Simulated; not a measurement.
Property card for GeSe2

Theory: DFT PBE, scalar-relativistic, plane waves, PAW.

Settings: cutoff 420 eV, Γ-centred mesh 6×6×6 on the computed 6-atom cell, Gaussian smearing of 0.02 eV; no spin polarisation.

The structure is relaxed at this level of theory with its symmetry kept. This form isn't the usual stable structure of the compound.

```cif
data_structure
_symmetry_space_group_name_H-M 'P 1'
_symmetry_Int_Tables_number 1
_cell_length_a 6.4571
_cell_length_b 6.4571
_cell_length_c 6.4571
_cell_angle_alpha 123.954
_cell_angle_beta 123.954
_cell_angle_gamma 83.278
_cell_volume 177.65
loop_
_atom_site_label
_atom_site_type_symbol
_atom_site_fract_x
_atom_site_fract_y
_atom_site_fract_z
_atom_site_occupancy
Ge1 Ge 0.50000 0.50000 0.00000 1
Ge2 Ge 0.25000 0.75000 0.50000 1
Se1 Se 0.37503 0.85872 0.98372 1
Se2 Se 0.14128 0.12500 0.51631 1
Se3 Se 0.87500 0.39130 0.01628 1
Se4 Se 0.60870 0.62497 0.48369 1
```

| Quantity | Value |
| --- | --- |
| Space group | I-42d (No. 122) |
| Volume per atom | 199.8 bohr³ |
| Formation energy from the elements' standard states (uncorrected) | -0.259 eV/atom |
| Kohn–Sham band gap | 1.62 eV, indirect from Γ to (0.458, 0.458, -0.458) (the valley at M lies within 0.03 eV, so the order isn't resolved) |
| Löwdin character of the top 1 eV of the valence band | Se 4p 95 % |
| Löwdin character of the lowest 1 eV of the conduction band | Se 4p 61 %, Ge 4s 27 % |
| Electron masses at the edge by Cartesian direction of the standard setting (m_e; degenerate bands sorted by energy; no spin-orbit coupling) | x: 0.87; y: 0.87; z: 0.54 |
| Hole masses at the edge by Cartesian direction of the standard setting (m_e; degenerate bands sorted by energy; no spin-orbit coupling) | x: 0.89; y: 0.89; z: 0.26 |
| Bulk modulus | 13.8 GPa |
| Its pressure derivative | 4.3 |
| Electronic dielectric constant xx, yy, zz of the standard setting (independent particles) | 8.6, 8.6, 8.1 |
| Bader charges (e) | Ge (2 in the cell) 0.91, Se (4 in the cell) -0.46 |

Time and hardware: 10 of the runs behind this (inputs of 2 to 6 atoms) needed 1.4 s to 2 min of wall time each (median 62 s), on 1 to 4 threads of Arm Neoverse V1 or Arm Neoverse V2 (where recorded). Of these: PBE cell relaxation, 20 s on 4 threads; PBE fixed-volume relaxation (5 runs), 62 to 70 s each on 2 threads; PBE single point, 2 min on 2 threads. Launch command of the longest: `dft run input.yaml --threads 2 --pin off --max-ram 5120MiB --backend cpu --events-out ev --progress --plain --runs-dir out`. This isn't a like-for-like benchmark. Some hosts were shared, so the times are rough. The program was a development build.
